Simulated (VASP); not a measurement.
Al15CoN16 (a cell with a defect): single point with PBEsol+U

The system is Al15CoN16 (a cell with a defect).

```
CELL_PARAMETERS angstrom
6.22000 0.00000 0.00000
-3.11000 5.38668 0.00000
0.00000 0.00000 9.96000
ATOMIC_POSITIONS crystal
Co 0.33333 0.16667 0.00000
Al 0.33333 0.16667 0.50000
Al 0.33333 0.66667 0.00000
Al 0.33333 0.66667 0.50000
Al 0.83333 0.16667 0.00000
Al 0.83333 0.16667 0.50000
Al 0.83333 0.66667 0.00000
Al 0.83333 0.66667 0.50000
Al 0.16667 0.33333 0.25000
Al 0.16667 0.33333 0.75000
Al 0.16667 0.83333 0.25000
Al 0.16667 0.83333 0.75000
Al 0.66667 0.33333 0.25000
Al 0.66667 0.33333 0.75000
Al 0.66667 0.83333 0.25000
Al 0.66667 0.83333 0.75000
N 0.33333 0.16667 0.19100
N 0.33333 0.16667 0.69100
N 0.33333 0.66667 0.19100
N 0.33333 0.66667 0.69100
N 0.83333 0.16667 0.19100
N 0.83333 0.16667 0.69100
N 0.83333 0.66667 0.19100
N 0.83333 0.66667 0.69100
N 0.16667 0.33333 0.44100
N 0.16667 0.33333 0.94100
N 0.16667 0.83333 0.44100
N 0.16667 0.83333 0.94100
N 0.66667 0.33333 0.44100
N 0.66667 0.33333 0.94100
N 0.66667 0.83333 0.44100
N 0.66667 0.83333 0.94100
```

```yaml
Program: VASP 6.6.1
Task: single point
Functional: PBEsol
Potentials_or_basis: VASP PAW PBE potentials, release 64 (Co, Al, N)
Cutoff: 450 eV
k_mesh: 3 × 3 × 2
Occupations: gaussian, width 0.03 eV
Spin: collinear spin, ferromagnetic start
Hubbard_terms: Co d U = 4 eV
```

```
Largest force                                         : 0.738 eV/Å
Band gap on the k mesh                                : none (metal or under the smearing width)
Net moment                                            : 4.00 μB per cell
Site moments                                          : Co +2.87; Al +0.00, +0.01; N +0.14, +0.01, +0.15, +0.00 μB
Valence electrons inside the program's atomic spheres : Co 8.32; Al 0.81; N 3.80, 3.84, 3.81
```

Forces in eV/Å, atoms in the order of the input:
```
Co   0.000  0.000  0.005
Al   0.000  0.000 -0.001
Al   0.089  0.052  0.110
Al   0.001  0.000 -0.012
Al   0.000 -0.103  0.110
Al   0.000 -0.001 -0.012
Al  -0.089  0.052  0.110
Al  -0.001  0.000 -0.012
Al  -0.029  0.017 -0.065
Al   0.082 -0.048  0.017
Al   0.000 -0.033 -0.065
Al   0.000  0.095  0.017
Al   0.029  0.017 -0.065
Al  -0.082 -0.048  0.017
Al   0.000  0.000 -0.013
Al   0.000  0.000  0.032
N    0.000  0.000  0.738
N    0.000  0.000 -0.098
N    0.002  0.001 -0.007
N    0.012  0.007 -0.002
N    0.000 -0.002 -0.007
N    0.000 -0.014 -0.002
N   -0.002  0.001 -0.007
N   -0.012  0.007 -0.002
N   -0.017  0.010  0.010
N   -0.580  0.335 -0.257
N    0.000 -0.020  0.010
N    0.000 -0.670 -0.257
N    0.017  0.010  0.010
N    0.580  0.335 -0.257
N    0.000  0.000  0.016
N    0.000  0.000 -0.057
```

Levels at points of the mesh, in eV from the Fermi level:
Spin up:
```
           k point  band 65  band 66  band 67  band 68  band 69  band 70  band 71  band 72  band 73  band 74
(0.00, 0.00, 0.00)    -1.14    -1.14    -0.37    -0.16    -0.16     3.37     4.40     4.40     4.45     4.52
(0.00, 0.00, 0.50)    -1.11    -1.11    -0.84    -0.18    -0.18     4.15     4.15     4.19     4.30     4.33
```
Spin down:
```
           k point  band 62  band 63  band 64  band 65  band 66  band 67  band 68  band 69
(0.00, 0.00, 0.00)    -1.09    -1.09    -0.95    -0.01    -0.01     2.04     2.21     2.21
(0.00, 0.00, 0.50)    -1.27    -1.13    -1.13     0.03     0.03     1.91     2.17     2.17
```

Eigenvalues of the final occupation matrices:
```tsv
site	spin	trace	eigenvalues
site 1 d	1	4.97	0.98 0.98 1.00 1.00 1.01
site 1 d	2	2.21	0.31 0.31 0.31 0.63 0.63
```

Wall time 3.4 min on 4 MPI ranks on Intel(R) Xeon(R) Platinum 8488C (Sapphire Rapids) (shared host), peak memory 0.62 GiB a rank.

Caveat: the k mesh is coarse (spacing up to 0.39 Å⁻¹), so the values aren't converged; the PAW data sets were made with another functional, which shifts forces and pressure a little. The state reached can hang on the start; a lower one may exist.
